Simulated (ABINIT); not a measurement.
Crystal: HfS2.

```
CELL_PARAMETERS angstrom
3.63966 0.00000 0.00000
-1.81983 3.15204 0.00000
0.00000 0.00000 6.05556
ATOMIC_POSITIONS crystal
Hf 0.00000 0.00000 0.00000
S 0.33333 0.66667 0.23605
S 0.66667 0.33333 0.76395
```

The cell is a database's computed one.

Base run:

| Quantity | Value |
| --- | --- |
| Program | ABINIT 10.8.3 (patched build) |
| Functional | WC |
| Potentials or basis | JTH PAW PBE v2.0 |
| Cutoff | 653 eV |
| k mesh | 8 × 8 × 5 |
| Occupations | fermi-dirac, width 0.05 eV |
| Spin | no spin polarisation |

Its results: band gap on the k mesh 1.14 eV, indirect (least direct gap 1.85 eV); pressure -1.5 GPa; largest force 0.035 eV/Å.

**Question.** After a change of settings the same cell gave: band gap on the k mesh 1.27 eV, indirect (least direct gap 1.98 eV); pressure 3.2 GPa; largest force 0.234 eV/Å. Which change was it?
A. functional from WC to BLYP
B. functional from WC to revPBE
C. functional from WC to PBEsol
D. functional from WC to PW91

**Answer.** B.

revPBE binds less tightly than WC, so the same cell stands under more pressure.

Caveats: the PAW data sets were made with another functional, which shifts forces and pressure a little; spin-orbit coupling is left out, which moves the levels of the heavy elements; an odd mesh through Γ misses points on the zone boundary, where band edges often lie; this functional lacks dispersion, which binds the layers, so the pressure and a relaxed spacing across them are unreliable.

Runs at the PBE level aren't shown here.

Timing: 8 timed runs behind this (inputs of 3 atoms) took 55 to 64 s of wall time each (median 58 s), on one thread of Arm Neoverse V2. Among them: BLYP single point, 56 s; revPBE single point, 57 s; WC single point, 58 s; PW91 single point, 61 s; PBEsol single point, 64 s. Launch command: `abinit run.abi > log 2>&1`. The times give a sense of scale, and aren't a controlled comparison. The hosts were shared with other jobs, which can slow a run.
